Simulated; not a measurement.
# CoO: the effect of functional

CoO:

```xyz
4
Lattice="3.1762 0.0000 0.0000 -1.5881 2.7507 0.0000 0.0000 0.0000 5.1936" Properties=species:S:1:pos:R:3 pbc="T T T"
Co    0.0000    1.8338    2.6143
Co    0.0000    0.0000    0.0180
O     0.0000    1.8338    4.5265
O     0.0000    0.0000    1.9300
```

Measurements of this composition are mostly on another form, of space group No. 225.

The cell isn't the ideal one: volume scaled by 0.98.

Alike in all runs:

```yaml
Program: an electronic-structure code
Task: single point
Potentials_or_basis: all-electron LAPW, scalar-relativistic
Cutoff: 420 eV (chosen from the basis error)
Basis_error_allowed: 0.002 eV/atom
k_mesh: 10 × 10 × 5
Occupations: fermi-dirac, width 0.05 eV
Spin: collinear spin, ferromagnetic start
Starting_moments: "[2.0, 2.0, 0.0, 0.0] μB"
```

| functional | gap on the mesh (eV) | pressure (GPa) |
| --- | --- | --- |
| LDA | none | -16.1 |
| PBEsol | ? | ? |
| r2SCAN | 0.80 | 3.9 |

Question: What does the run with functional PBEsol give?

Answer: gap on the mesh none; pressure -7.5 GPa.

Caveats: the starting moments weren't kept; semilocal functionals often make such compounds metallic where correlation or magnetic order opens a gap, which also shifts bond lengths (some runs); an odd mesh through Γ misses points on the zone boundary, where band edges often lie (some runs).

A gap of «none» marks a metal or a gap under the smearing width.

Wall times with 4 atoms in the input: PBEsol single point, 97 s; LDA single point, 1.7 min; r2SCAN single point, 2 min. They ran on 4 threads of Intel Xeon at 2.7 GHz. Launch command: `dft run input.yaml --threads 4 --pin off --max-ram 12288MiB --backend cpu --events-out ev --progress --plain --runs-dir out`. The times give a sense of scale, and aren't a controlled comparison. The hosts were shared with other jobs. The program was a development build.
